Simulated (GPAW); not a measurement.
# AlAs (F-43m) in GPAW: notebook, part 3 of 3

GPAW 26.7.0. The steps go on from the part before.

## (5) Equation of state, BEEF-vdW

File run.py:

```python
from ase.eos import EquationOfState
from ase.io import Trajectory, read
from ase.units import GPa
from gpaw import GPAW, PW

atoms = read('POSCAR')

traj = Trajectory('eos.traj', 'w')
volumes, energies = [], []
for x in [0.94, 0.96, 0.98, 1.0, 1.02, 1.04, 1.06]:
    a = atoms.copy()
    a.set_cell(atoms.cell * x**(1 / 3), scale_atoms=True)
    calc = GPAW(mode=PW(600),
                xc={'name': 'BEEF-vdW', 'backend': 'libvdwxc'},
                kpts={'size': (8, 8, 8), 'gamma': True},
                occupations={'name': 'fermi-dirac', 'width': 0.05},
                nbands=11,
                convergence={'density': 1e-05, 'energy': 1e-05},
                maxiter=150,
                txt=f'eos-{x:.2f}.txt')
    a.calc = calc
    energies.append(a.get_potential_energy(force_consistent=True))
    volumes.append(a.get_volume())
    calc.write(f'eos-{x:.2f}.gpw')
    traj.write(a)
    print(f'{x:.2f} {volumes[-1]:10.4f} A^3 {energies[-1]:14.6f} eV', flush=True)

v0, e0, B = EquationOfState(volumes, energies, eos='birchmurnaghan').fit()
print(f'V0 = {v0:.4f} A^3, E0 = {e0:.6f} eV, B0 = {B / GPa:.2f} GPa')
```

File POSCAR:

```
AlAs
1.0
    0.0000000000      2.8304000000      2.8304000000
    2.8304000000      0.0000000000      2.8304000000
    2.8304000000      2.8304000000      0.0000000000
As Al
1 1
Direct
    0.7500000000      0.7500000000      0.7500000000
    0.0000000000      0.0000000000      0.0000000000
```

Potentials or basis: GPAW PAW data sets (gpaw-data 1.2.1), pw.

Run with:

```
> OMP_NUM_THREADS=1 python run.py
```

Standard output:

```text
__  _  _
 | _ |_)|_||  |
 |__||  | ||/\| - 26.7.0

Input parameters:
  mode=PW(ecut=600.0),
  convergence={'density': 1e-05, 'energy': 1e-05},
  kpts=MonkhorstPack(size=(8, 8, 8), gamma=True),
  maxiter=150,
  nbands=11,
  occupations=Occupations(name='fermi-dirac', width=0.05),
  xc=XC(name='BEEF-vdW', backend='libvdwxc')

Diagonalizing LCAO Hamiltonian
Converting LCAO to pw mode

                    As

       Al

Atoms  # Å, Bohr magnetons
|   | symbol |        x |        y |        z |    initial magnetic moments |
|---|--------|----------|----------|----------|-----------------------------|
| 0 |     As | 4.158931 | 4.158931 | 4.158931 | ( 0.0000,  0.0000,  0.0000) |
| 1 |     Al | 0.000000 | 0.000000 | 0.000000 | ( 0.0000,  0.0000,  0.0000) |

Unit cell  # Å
| periodic |        x |        y |        z |  lengths |    angles |
|----------|----------|----------|----------|----------|-----------|
|      yes | 0.000000 | 2.772621 | 2.772621 | 3.921078 | 60.000000 |
|      yes | 2.772621 | 0.000000 | 2.772621 | 3.921078 | 60.000000 |
|      yes | 2.772621 | 2.772621 | 0.000000 | 3.921078 | 60.000000 |

Number of symmetries: 24
Symmetry operations  # r_c * U_cc + t_c -> r_c
|    | kind |            matrix            |
|----|------|------------------------------|
|  0 |  E   |  1, 0, 0,  0, 1, 0,  0, 0, 1 |
|  1 |  σ   |  1, 0, 0,  0, 0, 1,  0, 1, 0 |
|  2 |  σ   |  1, 0,-1,  0, 1,-1,  0, 0,-1 |
|  3 |  C3  |  1, 0,-1,  0, 0,-1,  0, 1,-1 |
|  4 |  C3  |  1,-1, 0,  0,-1, 1,  0,-1, 0 |
|  5 |  σ   |  1,-1, 0,  0,-1, 0,  0,-1, 1 |
|  6 |  σ   |  0, 1, 0,  1, 0, 0,  0, 0, 1 |
|  7 |  C3  |  0, 1, 0,  0, 0, 1,  1, 0, 0 |
|  8 |  C2  |  0, 1,-1,  1, 0,-1,  0, 0,-1 |
|  9 |  S4  |  0, 1,-1,  0, 0,-1,  1, 0,-1 |
| 10 |  C3  |  0, 0, 1,  1, 0, 0,  0, 1, 0 |
| 11 |  σ   |  0, 0, 1,  0, 1, 0,  1, 0, 0 |
| 12 |  S4  |  0, 0,-1,  1, 0,-1,  0, 1,-1 |
| 13 |  C3  |  0, 0,-1,  0, 1,-1,  1, 0,-1 |
| 14 |  S4  |  0,-1, 1,  1,-1, 0,  0,-1, 0 |
| 15 |  C2  |  0,-1, 1,  0,-1, 0,  1,-1, 0 |
| 16 |  C3  |  0,-1, 0,  1,-1, 0,  0,-1, 1 |
| 17 |  S4  |  0,-1, 0,  0,-1, 1,  1,-1, 0 |
| 18 |  S4  | -1, 1, 0, -1, 0, 1, -1, 0, 0 |
| 19 |  C3  | -1, 1, 0, -1, 0, 0, -1, 0, 1 |
| 20 |  C3  | -1, 0, 1, -1, 1, 0, -1, 0, 0 |
| 21 |  S4  | -1, 0, 1, -1, 0, 0, -1, 1, 0 |
| 22 |  σ   | -1, 0, 0, -1, 1, 0, -1, 0, 1 |
| 23 |  C2  | -1, 0, 0, -1, 0, 1, -1, 1, 0 |

BZ-sampling:
  Number of BZ points: 512
  Number of IBZ points: 29

  Monkhorst-Pack size: [8, 8, 8]
  Monkhorst-Pack shift: [0.0625, 0.0625, 0.0625]

K-points  # in reciprocal-cell coordinates
|     |                                coordinates |     weight |
|-----|--------------------------------------------|------------|
|   0 | (  0.00000000,   0.00000000,   0.00000000) | 0.00195312 |
|   1 | (  0.12500000,   0.12500000,   0.00000000) | 0.01171875 |
|   2 | (  0.12500000,   0.12500000,   0.12500000) | 0.01562500 |
|   3 | (  0.25000000,   0.12500000,   0.12500000) | 0.02343750 |
|   4 | (  0.25000000,   0.25000000,   0.00000000) | 0.01171875 |
|   5 | (  0.25000000,   0.25000000,   0.12500000) | 0.04687500 |
|   6 | (  0.25000000,   0.25000000,   0.25000000) | 0.01562500 |
|   7 | (  0.37500000,   0.25000000,  -0.37500000) | 0.04687500 |
|   8 | (  0.37500000,   0.25000000,   0.12500000) | 0.04687500 |
|   9 | (  0.37500000,   0.25000000,   0.25000000) | 0.04687500 |
| ... |                                            |            |
|  28 | (  0.50000000,   0.50000000,   0.50000000) | 0.00781250 |

Plane wave coefficients: 1436
Cutoff: 600.0 eV

Spin-components: 1 (collinear spins)
Bands:           11
Projectors:      10
Spin-degeneracy: 2
Datatype:        complex128

Parallelization:
  kpt:    1
  domain: 1
  band:   1

Density:
  Valence electrons: 8.0
  Components: 1
  Grid points: [24 24 24]
  Charge: 0.0  # |e|

Potential:
  Grid points: [24 24 24]

species:
  As:
    name:    Arsenic
    Z:       33.0
    valence: 5
    core:    28
    charge:  0.0  # [|e|]
    compensation charges:
      type: gauss
      rc: 0.33  # [Å]
      lmax: 2
    cutoffs:
      filter: 1.87  # [Å]
      core: 2.96  # [Å]
    projectors
    | kind |    occ | energy [eV] | rcut [Å] |
    |------|--------|-------------|----------|
    |   4s |  2.000 |     -14.487 |    1.058 |
    |   4p |  3.000 |      -5.196 |    1.058 |
    |    s |        |      12.725 |    1.058 |
    |    p |        |      22.016 |    1.058 |
    |    d |        |       0.000 |    1.058 |

    Using partial waves for As as LCAO basis

  Al:
    name:    Aluminium
    Z:       13.0
    valence: 3
    core:    10
    charge:  0.0  # [|e|]
    compensation charges:
      type: gauss
      rc: 0.34  # [Å]
      lmax: 2
    cutoffs:
      filter: 1.91  # [Å]
      core: 2.36  # [Å]
    projectors
    | kind |    occ | energy [eV] | rcut [Å] |
    |------|--------|-------------|----------|
    |   3s |  2.000 |      -7.753 |    1.085 |
    |   3p |  1.000 |      -2.712 |    1.085 |
    |    s |        |      19.459 |    1.085 |
    |    p |        |      24.499 |    1.085 |
    |    d |        |       0.000 |    1.085 |

    Using partial waves for Al as LCAO basis

Reference energy: -68106.396865  # eV

eigensolver:
  PPCG
  Converge bands: occupied
  niter=2

density mixing:
  MSR1-Mixer
  Pratt-step length: 0.05
  Maximum mixing coefficient: 0.75
  Old densities: 10
  SVD Regularization: 0.005
  Good broyden scale: 1.0
  Trust region scale: 1.0
  Backstep threshold: 4.0
  History deletion threshold: 6.0
  Fourier metric: weight=20.0, sigma=0.015

occupation numbers:
  Fermi-Dirac:
    width: 0.0500  # eV

poisson solver:
  ecut: 4800.0  # eV

xc functional:
  name: vdW-BEEF with libvdwxc
  Mode: serial
  Semilocal: BEEVDW with 2 nearest neighbor stencil
  Corresponding non-local functional: vdW-DF2
  Local blocksize: 48 x 48 x 48
  PAW datasets: PBE

convergence criteria:
- Maximum integral of absolute [dens]ity change: 1e-05 electrons / valence electron
- Maximum [total energy] change in last 3 cyles: 1e-05 eV / valence electron
- Maximum integral of absolute [eigenst]ate change: 4e-08 eV^2 / valence electron
maximum number of iterations: 150

SCF iterations
|iter     | |      energy | eigst |  dens |
|---------|-|-------------|-------|-------|
|iter:   1| | -120.163276 | -0.42 |       |
|iter:   2| | -120.138294 | -2.67 | -0.80 |
|iter:   3| | -120.071404 | -1.85 | -0.83 |
|iter:   4| | -120.079537 | -3.29 | -1.41 |
|iter:   5| | -120.080852 | -4.29 | -1.92 |
|iter:   6| | -120.080917 | -5.62 | -2.70 |
|iter:   7| | -120.080920c| -7.22 | -3.56 |
|iter:   8| | -120.080921c| -7.59c| -3.93 |
|iter:   9| | -120.080921c| -8.36c| -5.16c|

Converged in 9 steps
Energy contributions relative to reference atoms: (reference = -68106.396865)

Energy contributions:
  Kinetic:          29.087122
  Coulomb:         -25.332515
  Zero:              0.031814
  External:          0.000000
  Xc:             -123.867342
  Entropy:          -0.000000
  Spinorbit:         0.000000
  ----------------------------
  Free energy:    -120.080921
  Extrapolated:   -120.080921

dipole moment: (-6.150982, -6.150982, -6.150982)  # |e|*Ang

Fermi level: 5.485
Eigenvalues  # (at kpt = [0.000, 0.000, 0.000])
| band index |      eig [eV] | occ [0-2] |
|------------|---------------|-----------|
|          0 |        -7.445 |     2.000 |
|          1 |         4.723 |     2.000 |
|          2 |         4.723 |     2.000 |
|          3 |         4.723 |     2.000 |
|          4 |         7.457 |     0.000 |
|          5 |         9.202 |     0.000 |
|          6 |         9.202 |     0.000 |
|          7 |         9.202 |     0.000 |
|          8 |        13.937 |     0.000 |
|          9 |        13.937 |     0.000 |
|         10 |        14.262 |     0.000 |

Gap: 1.512 eV
Transition (v -> c):
  (s=0, k=0, n=3, [0.00, 0.00, 0.00]) -> (s=0, k=24, n=4, [0.50, 0.50, 0.00])
Direct/indirect transitions are different
Direct gap: 2.734 eV
Transition at: (s=0, k=0, n=3, [0.00, 0.00, 0.00])
# Writing to eos-0.94.gpw (mode='')
```

Results:

| Item | Value |
| --- | --- |
| Equilibrium volume | 23.83 Å³/atom |
| Bulk modulus | 65 GPa |
| Pressure derivative of the bulk modulus | 4.7 (rough: it moves with the points fitted) |

Energy against volume, from the lowest point:
```csv
volume (Å³/atom),energy (meV/atom)
21.314,66.26
21.768,42.74
22.221,24.90
22.675,12.20
23.128,4.15
23.582,0.27
24.035,0.00
```

Caveat: the PAW data sets were made with another functional, which shifts forces and pressure a little.

## (6) Equation of state, RPBE

Changes to run.py since step 5:

```diff
@@ -5,3 +5,3 @@
 
-atoms = read('POSCAR')
+atoms = read('AlAs.cif')
 
@@ -13,3 +13,3 @@
     calc = GPAW(mode=PW(600),
-                xc={'name': 'BEEF-vdW', 'backend': 'libvdwxc'},
+                xc='RPBE',
                 kpts={'size': (8, 8, 8), 'gamma': True},
@@ -23,5 +23,6 @@
     volumes.append(a.get_volume())
+    p = -a.get_stress()[:3].mean() / GPa
     calc.write(f'eos-{x:.2f}.gpw')
     traj.write(a)
-    print(f'{x:.2f} {volumes[-1]:10.4f} A^3 {energies[-1]:14.6f} eV', flush=True)
+    print(f'{x:.2f} {volumes[-1]:10.4f} A^3 {energies[-1]:14.6f} eV {p:9.3f} GPa', flush=True)
```

File AlAs.cif:

```cif
data_AlAs
_cell_length_a 4.00279007
_cell_length_b 4.00279007
_cell_length_c 4.00279007
_cell_angle_alpha 60.00000000
_cell_angle_beta 60.00000000
_cell_angle_gamma 60.00000000
_space_group_name_H-M_alt 'P1'
_space_group_name_Hall 'P 1'
_space_group_IT_number 1
loop_
_space_group_symop_operation_xyz
'x,y,z'
loop_
_atom_site_label
_atom_site_type_symbol
_atom_site_symmetry_multiplicity
_atom_site_Wyckoff_symbol
_atom_site_fract_x
_atom_site_fract_y
_atom_site_fract_z
_atom_site_occupancy
As1 As 1 a 0.7500000000 0.7500000000 0.7500000000 1
Al1 Al 1 a 0.0000000000 0.0000000000 0.0000000000 1
```

Potentials or basis: the program's PAW data sets (release 1.2.1) made for this functional, pw.

Run with:

```
> OMP_NUM_THREADS=1 python run.py
```

It converged, with:

| Quantity | Value |
| --- | --- |
| Equilibrium volume | 24.14 Å³/atom (rough: see the caveat) |
| Bulk modulus | 64 GPa (rough) |

Energy against volume, from the lowest point:
| volume (Å³/atom) | energy (meV/atom) |
| --- | --- |
| 21.314 | 81.54 |
| 21.768 | 55.34 |
| 22.221 | 34.86 |
| 22.675 | 19.56 |
| 23.128 | 8.94 |
| 23.582 | 2.55 |
| 24.035 | 0.00 |

Caveat: the minimum lies near or beyond the end of the volumes run.

## (7) Overview

```tsv
task	level	potentials or basis	spin	cutoff (eV)	band path	band points	spin axis theta (degrees)	spin axis phi (degrees)	soc after scf	grid spacing	V0 of scaled cells (Å³/atom)	B0 (GPa)
equation of state	SOGGA	PAW data sets generated in the run's folder for this functional, pw	off	600	-	-	-	-	-	-	22.90	73
equation of state	PBE	GPAW PAW data sets (gpaw-data 1.2.1), lcao:dzp	off	-	-	-	-	-	-	0.18 Å	-	-
band structure	revPBE	the program's PAW data sets (release 1.2.1) made for this functional, pw	SOC, no magnetisation	600	GXWKGLUWLK,UX	60	90	45	second variation	-	-	-
equation of state	BEEF-vdW	GPAW PAW data sets (gpaw-data 1.2.1), pw	off	600	-	-	-	-	-	-	23.83	65
equation of state	RPBE	the program's PAW data sets (release 1.2.1) made for this functional, pw	off	600	-	-	-	-	-	-	-	-
```

Alike in all rows: cell as given; k mesh 8 × 8 × 8; smearing fermi-dirac 0.05 eV.

Caveats: the energies scatter about the fit (some runs); the fit is doubtful: noisy points or a state that changes with volume (some runs); the basis of atomic orbitals isn't converged, which shifts pressures, moduli and gaps (some runs); spin-orbit coupling was added after a scalar SCF, so levels and gaps hold it while energy, forces, pressure and moments don't (some runs); this program's spin-orbit splittings come out too wide for heavy elements (some runs); the PAW data sets were made with another functional, which shifts forces and pressure a little (some runs).

Absolute energies hang on the potentials; compare differences alone.
